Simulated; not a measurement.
AgAu: the effect of functional

The system is AgAu.

```
CELL_PARAMETERS angstrom
2.99273 0.00000 0.00000
-1.49637 2.59178 0.00000
0.00000 0.00000 4.78902
ATOMIC_POSITIONS crystal
Au 0.66667 0.33333 0.00000
Ag 0.00000 0.00000 0.50000
```

The cell comes from a database or a generator and needn't be the stable form of this composition.

The cell isn't the ideal one: volume scaled by 1.06.

Alike in all runs:

| Quantity | Value |
| --- | --- |
| Program | unnamed code |
| Task | single point |
| Potentials or basis | built-in PAW |
| k mesh | 10 × 10 × 6 |
| Occupations | fermi-dirac, width 0.05 eV |
| Spin | no spin polarisation |

```csv
functional,cutoff,pressure (GPa)
LDA,420 eV (not typed: the program's choice for these potentials),-14.5
PBEsol,420 eV (not typed: the program's choice for these potentials),-10.4
r2SCAN,500 eV (not typed: the program's choice for these potentials),?
```

Problem. What does the run with functional r2SCAN give?

Solution. Pressure -6.4 GPa.

Caveats: the PAW data sets come from PBE, with cores solved anew for the run's functional, which leaves a small shift of forces and pressure.

Runs at the PBE level aren't shown here.

Wall-clock times with 2 atoms in the input: LDA single point, 3.3 s; PBEsol single point, 3.8 s; r2SCAN single point, 7.6 s. They ran on one thread of Intel Xeon at 2.3 GHz. The times give a sense of scale, and aren't a controlled comparison. The hosts were shared, so the times are rough. The program was a development build.
